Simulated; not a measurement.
Clean, relaxed (111) surface of AlP, space group F-43m (No. 216) (top face towards +c; atoms held fixed, by place in the list: 1, 2, 3, 4, 5, 6, 7, 8, 9, 10, 11, 12):

```
CELL_PARAMETERS angstrom
7.74780 0.00000 0.00000
-3.87390 6.70979 0.00000
0.00000 0.00000 24.11681
ATOMIC_POSITIONS crystal
P 0.50000 0.00000 0.35245
P 0.50000 0.50000 0.35245
P 0.00000 0.00000 0.35245
P 0.00000 0.50000 0.35245
Al 0.16667 0.83333 0.38524
Al 0.16667 0.33333 0.38524
Al 0.66667 0.83333 0.38524
Al 0.66667 0.33333 0.38524
P 0.66667 0.83333 0.48361
P 0.66667 0.33333 0.48361
P 0.16667 0.83333 0.48361
P 0.16667 0.33333 0.48361
Al 0.33333 0.66667 0.51180
Al 0.33333 0.16667 0.51180
Al 0.83333 0.66667 0.51180
Al 0.83333 0.16667 0.51180
P 0.83333 0.66667 0.61577
P 0.83333 0.16667 0.61577
P 0.33333 0.66667 0.61577
P 0.33333 0.16667 0.61577
Al 0.50000 0.50000 0.63980
Al 0.50000 0.00000 0.63980
Al 0.00000 0.50000 0.63980
Al 0.00000 0.00000 0.63980
```

All numbers below come from DFT r2SCAN, scalar-relativistic, plane waves, PAW. Settings: cutoff 500 eV, Γ-centred mesh 6×6×1 on the computed 24-atom cell, Gaussian smearing of 0.05 eV; no spin polarisation. The cell repeats along c with a dipole correction in the vacuum.

With the adsorbate the run is spin-polarised, so any moments that the slab's own atoms take up count into E_ads.

The adsorption energy is E(slab + adsorbate) − E(slab) − E(free adsorbate, spin-polarised where open-shell). With the adsorbate the cell is lengthened along c to keep the vacuum.

Q: Ti (atom) is put at the hollow (P-Al) at (0.17, 0.33) site, one adsorbate per 52.0 Å². What structure does it relax to?

A: E_ads = -3.99 eV. Contacts: Ti–Al 2.69 Å, Ti–Al 2.69 Å, Ti–Al 2.69 Å, Ti–P 3.20 Å.

```xyz
25
Lattice="7.7478 0.0000 0.0000 -3.8739 6.7098 0.0000 0.0000 0.0000 26.1168" Properties=species:S:1:pos:R:3 pbc="T T T"
P     3.8739    0.0000    8.5000
P     1.9369    3.3549    8.5000
P     0.0000    0.0000    8.5000
P    -1.9369    3.3549    8.5000
Al   -1.9369    5.5915    9.2908
Al    0.0000    2.2366    9.2908
Al    1.9369    5.5915    9.2908
Al    3.8739    2.2366    9.2908
P     1.9369    5.5915   11.6630
P     3.8739    2.2366   11.6630
P    -1.9369    5.5915   11.6630
P     0.0000    2.2366   11.6630
Al    0.0000    4.4658   12.4120
Al    1.9305    1.1220   12.4120
Al    3.8739    4.4732   12.4556
Al    5.8173    1.1220   12.4120
P     3.8739    4.4732   14.8991
P     5.8551    1.1438   14.8171
P     0.0000    4.4221   14.8171
P     1.8927    1.1438   14.8171
Al    1.9724    3.3754   15.7133
Al    3.8739    0.0000   15.0108
Al   -1.9724    3.3754   15.7133
Al    0.0000   -0.0410   15.7133
Ti    0.0000    2.2366   17.1500
```

Each end is the local minimum or symmetric point that its start leads to. This ideal cut is polar: the work functions of its two faces differ by 3.4 eV. Real polar faces reconstruct or get covered, and then bind electron donors or acceptors far more weakly. The slab is only 7.1 Å thick, so the energies aren't converged with thickness.

For at least one of the starts the bottom face's work function also shifts by over 0.1 eV: the slab is too thin to screen the adsorbate, so the work functions aren't converged with thickness.

The state reached may not be the lowest one.

Cost: 3 runs of about 2.9 core-hours in all, on Intel Xeon Processor @ 2.70GHz (shared hosts).